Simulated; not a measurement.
A crystal relaxed with r2SCAN in a plane-wave code has space group R-3c:H (No. 167) and a = 4.945 Å, c = 16.300 Å.

```json
{"atom": "Cd", "site": "6b", "x": "0.0000", "y": "0.0000", "z": "0.5000"}
{"atom": "Xx", "site": "6a", "x": "0.3333", "y": "0.6667", "z": "0.4167"}
{"atom": "O", "site": "18e", "x": "0.5934", "y": "0.6667", "z": "0.4167"}
```

The r2SCAN gap is indirect, 3.46 eV (F to Γ), below the direct gap of 4.39 eV at Γ. The HSE06 gap is indirect, 4.74 eV (F to Γ), below the direct gap of 5.62 eV at Γ. With PBE the valence top lies at F and the conduction bottom at Γ, 2.88 eV higher; the smallest vertical gap, at Γ, is 3.83 eV. Meshes: r2SCAN 6×6×6, HSE06 4×4×4, PBE 6×6×6. r2SCAN's ε∞ is 3.4 along x and y, 2.6 along z.

**Question.** Which element is Xx?
A. Sn
B. Ge
C. Pb
D. C

**Answer.** D. Xx is C: a 10-atom cell of CdCO3 started from a crystallographic database. Around Cd lie 6 O at 2.30 Å; around C lie 3 O at 1.29 Å; around O lie 1 C at 1.29 Å and 2 Cd at 2.30 Å.

The values are computed, spin-unpolarised, and not measurements.

Spin-orbit coupling is left out.

The meshes of the hybrids are coarse, so their gaps aren't converged to the digits shown.

The PAW potentials are those of the set soft_1; totals can't be set beside those of other sets.

Timing: 8 timed runs behind this (inputs of 10 atoms) took 2.7 s to 2.2 min of wall time each (median 17 s), on 4 threads of Intel Xeon 6975P-C (Granite Rapids). Among them: PBE band structure, 4.2 s; r2SCAN single point, 5.7 s; PBE relaxation, 16 s; r2SCAN relaxation, 18 s; HSE06 single point, 71 s. Each time covers all that its run computed. The hosts were shared, and the program was a development build.
